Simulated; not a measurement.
**GaN with Si replacing Ga: do the settings matter for the field gradients?**

This input was run with an electronic-structure code:

```yaml
crystal:
  lattice:
    - [6.36, 0.0, 0.0]
    - [-3.18, 5.507921568, 0.0]
    - [0.0, 0.0, 10.332]
  atoms:
    - { symbol: Si, position: [0.1666666667, 0.3333333333, -0.0006005434], spin: 1.0 }
    - { symbol: Ga, position: [0.1666666667, 0.3333333333, 0.4984744661] }
    - { symbol: Ga, position: [0.1657625927, 0.8328812963, 0.0012500761] }
    - { symbol: Ga, position: [0.1676332421, 0.833816621, 0.5000603188] }
    - { symbol: Ga, position: [0.6671187037, 0.3342374073, 0.0012500761] }
    - { symbol: Ga, position: [0.666183379, 0.3323667579, 0.5000603188] }
    - { symbol: Ga, position: [0.6671187037, 0.8328812963, 0.0012500761] }
    - { symbol: Ga, position: [0.666183379, 0.833816621, 0.5000603188] }
    - { symbol: Ga, position: [0.333740254, 0.166259746, 0.2479236409] }
    - { symbol: Ga, position: [0.331806693, 0.168193307, 0.7501593882] }
    - { symbol: Ga, position: [0.333740254, 0.667480508, 0.2479236409] }
    - { symbol: Ga, position: [0.331806693, 0.663613386, 0.7501593882] }
    - { symbol: Ga, position: [0.832519492, 0.166259746, 0.2479236409] }
    - { symbol: Ga, position: [0.836386614, 0.168193307, 0.7501593882] }
    - { symbol: Ga, position: [0.8333333333, 0.6666666667, 0.2525423431] }
    - { symbol: Ga, position: [0.8333333333, 0.6666666667, 0.7500368878] }
    - { symbol: "N", position: [0.1666666667, 0.3333333333, 0.1723723288] }
    - { symbol: "N", position: [0.1666666667, 0.3333333333, 0.6858932821] }
    - { symbol: "N", position: [0.165334158, 0.832667079, 0.1889229999] }
    - { symbol: "N", position: [0.1683382446, 0.8341691223, 0.6903190466] }
    - { symbol: "N", position: [0.667332921, 0.334665842, 0.1889229999] }
    - { symbol: "N", position: [0.6658308777, 0.3316617554, 0.6903190466] }
    - { symbol: "N", position: [0.667332921, 0.832667079, 0.1889229999] }
    - { symbol: "N", position: [0.6658308777, 0.8341691223, 0.6903190466] }
    - { symbol: "N", position: [0.3327994504, 0.1672005496, 0.4360948883] }
    - { symbol: "N", position: [0.3199379562, 0.1800620438, 0.943047377] }
    - { symbol: "N", position: [0.3327994504, 0.6655989007, 0.4360948883] }
    - { symbol: "N", position: [0.3199379562, 0.6398759125, 0.943047377] }
    - { symbol: "N", position: [0.8344010993, 0.1672005496, 0.4360948883] }
    - { symbol: "N", position: [0.8601240875, 0.1800620438, 0.943047377] }
    - { symbol: "N", position: [0.8333333333, 0.6666666667, 0.4408447001] }
    - { symbol: "N", position: [0.8333333333, 0.6666666667, 0.93871773] }
magnetization:
  spin_polarized: true
kpoints:
  mp_grid: { grid: [5, 5, 2] }
scf:
  occupations: { method: tetrahedron }
hamiltonian:
  xc: pbe
  pseudopotentials: { kind: paw }
output:
  forces: true
  stress: true
  populations: true
  efg:
    quadrupole_moments_barn: { Ga: 0.107, "N": 0.02044 }
    contact_densities: true
  write_density: true
  write_potential: true
  elf: true
  volumetric_format: npy
```

It converged. Of its output the block on the nuclei alone is shown, without the SCF iterations, energies, forces and stress (one atom of each set, the first 14 sets):

```
--- PAW observables at the nuclei: V_zz in 10²¹ V/m², potentials from the cell's mean, atoms counted from 1 ---
  atom   1  Si V_zz =    -0.224679   η = 0.0000   by run symmetry: allowed
            electrostatic potential = -1362.000219 V   contact ρ = 12806.071646 e/Å³   contact ρ_s (e/Å³): all electrons +0.000077, valence +0.000076
  atom   2  Ga V_zz =    +0.076556   η = 0.0000   by run symmetry: allowed   C_q = +0.1981 MHz
            electrostatic potential = -4134.814284 V   contact ρ = 187399.959763 e/Å³   contact ρ_s (e/Å³): all electrons +0.000004, valence +0.000004
  atom   3  Ga V_zz =    -3.764709   η = 0.0809   by run symmetry: allowed   C_q = -9.7402 MHz
            electrostatic potential = -4134.361985 V   contact ρ = 187401.753184 e/Å³   contact ρ_s (e/Å³): all electrons +0.000039, valence +0.000038
  atom   4  Ga V_zz =    +1.015225   η = 0.6014   by run symmetry: allowed   C_q = +2.6266 MHz
            electrostatic potential = -4134.739505 V   contact ρ = 187400.459233 e/Å³   contact ρ_s (e/Å³): all electrons +0.000006, valence +0.000006
  atom   9  Ga V_zz =    +3.399523   η = 0.3306   by run symmetry: allowed   C_q = +8.7954 MHz
            electrostatic potential = -4134.552292 V   contact ρ = 187400.292368 e/Å³   contact ρ_s (e/Å³): all electrons +0.000004, valence +0.000004
  atom  10  Ga V_zz =    +3.648227   η = 0.1869   by run symmetry: allowed   C_q = +9.4389 MHz
            electrostatic potential = -4134.581567 V   contact ρ = 187400.366309 e/Å³   contact ρ_s (e/Å³): all electrons +0.000005, valence +0.000005
  atom  15  Ga V_zz =    -0.438795   η = 0.0000   by run symmetry: allowed   C_q = -1.1353 MHz
            electrostatic potential = -4134.744269 V   contact ρ = 187400.685541 e/Å³   contact ρ_s (e/Å³): all electrons +0.000019, valence +0.000020
  atom  16  Ga V_zz =    +0.780172   η = 0.0000   by run symmetry: allowed   C_q = +2.0185 MHz
            electrostatic potential = -4134.744674 V   contact ρ = 187400.353206 e/Å³   contact ρ_s (e/Å³): all electrons +0.000006, valence +0.000006
  atom  17  N  V_zz =    +0.928429   η = 0.0000   by run symmetry: allowed   C_q = +0.4589 MHz
            electrostatic potential = -517.885344 V   contact ρ = 1414.161065 e/Å³   contact ρ_s (e/Å³): all electrons -0.000013, valence -0.000015
  atom  18  N  V_zz =    -0.004278   η = 0.0000   by run symmetry: allowed   C_q = -0.0021 MHz
            electrostatic potential = -518.285167 V   contact ρ = 1414.323743 e/Å³   contact ρ_s (e/Å³): all electrons +0.000002, valence +0.000002
  atom  19  N  V_zz =    -0.294105   η = 0.1472   by run symmetry: allowed   C_q = -0.1454 MHz
            electrostatic potential = -518.242575 V   contact ρ = 1414.437661 e/Å³   contact ρ_s (e/Å³): all electrons +0.000003, valence +0.000003
  atom  20  N  V_zz =    -0.335636   η = 0.6118   by run symmetry: allowed   C_q = -0.1659 MHz
            electrostatic potential = -518.231476 V   contact ρ = 1414.605016 e/Å³   contact ρ_s (e/Å³): all electrons +0.000003, valence +0.000003
  atom  25  N  V_zz =    +0.719955   η = 0.1016   by run symmetry: allowed   C_q = +0.3558 MHz
            electrostatic potential = -518.265691 V   contact ρ = 1414.434348 e/Å³   contact ρ_s (e/Å³): all electrons +0.000003, valence +0.000003
  atom  26  N  V_zz =    +1.078368   η = 0.3306   by run symmetry: allowed   C_q = +0.5330 MHz
            electrostatic potential = -517.929727 V   contact ρ = 1415.122646 e/Å³   contact ρ_s (e/Å³): all electrons +0.000016, valence +0.000013
```

**Question.** Can these gradients be trusted, and how do they compare with a run on standard settings?

**Answer.** As results of these settings, within the limits told below. Against the standard input the change is `kpoints.mp_grid.grid`: [4, 4, 2] → [5, 5, 2]; `scf.occupations.width`: 0.01 → not typed; `scf.occupations.method`: fermi_dirac → tetrahedron. A site carries the number of its first atom; V_zz in 10²¹ V/m².

```tsv
site	atom	V_zz standard	η standard	V_zz here	η here
Si	1	-0.27	0.00	-0.22	0.00
Ga2	2	-0.016	0.00	0.077	0.00
Ga3	3	-3.62	0.05	-3.76	0.08
Ga9	9	3.37	0.37	3.40	0.33
Ga10	10	3.53	0.20	3.65	0.19
Ga15	15	-0.34	0.00	-0.44	0.00
N17	17	0.95	0.00	0.93	0.00
N19	19	-0.29	0.06	-0.29	0.15
N25	25	0.68	0.18	0.72	0.10
N26	26	1.01	0.23	1.08	0.33
N31	31	-0.072	0.00	0.054	0.00
N32	32	-0.18	0.00	-0.28	0.00
```

The largest change of V_zz is on Ga3, from -3.62 to -3.76. In per cent, |V_zz| changes by +1 to +4 on Ga (all sites that start above 2). V_zz changes sign on N31 (same axis). The table leaves out 4 of the 16 sites, with |V_zz| up to 1.02; their tensors move by 0.09 at most along any direction. The statements above cover all sites. New warnings: band table not solved further, stability check not made, tetrahedron derivatives may miss energy slope.

On the reference run: The defect repeats with the cell of 32 atoms, so it feels its images: sites between two images don't show the values beside a lone defect, and zeros or small values of η there can come from the images' arrangement. Ga and N carry a gradient in the pure host already, so the values there aren't the defect's effect alone. The centre was started off its lattice site, so that it could distort. The defect cell has no gap above 0.1 eV on its mesh, so the values can hang on the smearing and the k-mesh. The cell keeps the host's lattice, where the PBE pressure is 7 GPa. The start moments die out, and the run ends without spin.

Time and hardware: of two timed runs behind this (inputs of 32 atoms), the shorter took 85 s of wall time and the longer 3 min, on 4 threads of Arm Neoverse V1. Launch command: `dft run input.yaml --threads 4 --pin off --max-ram 10240MiB --backend cpu --events-out ev --progress --plain --runs-dir out`. The machines were shared, and the program was a development build.
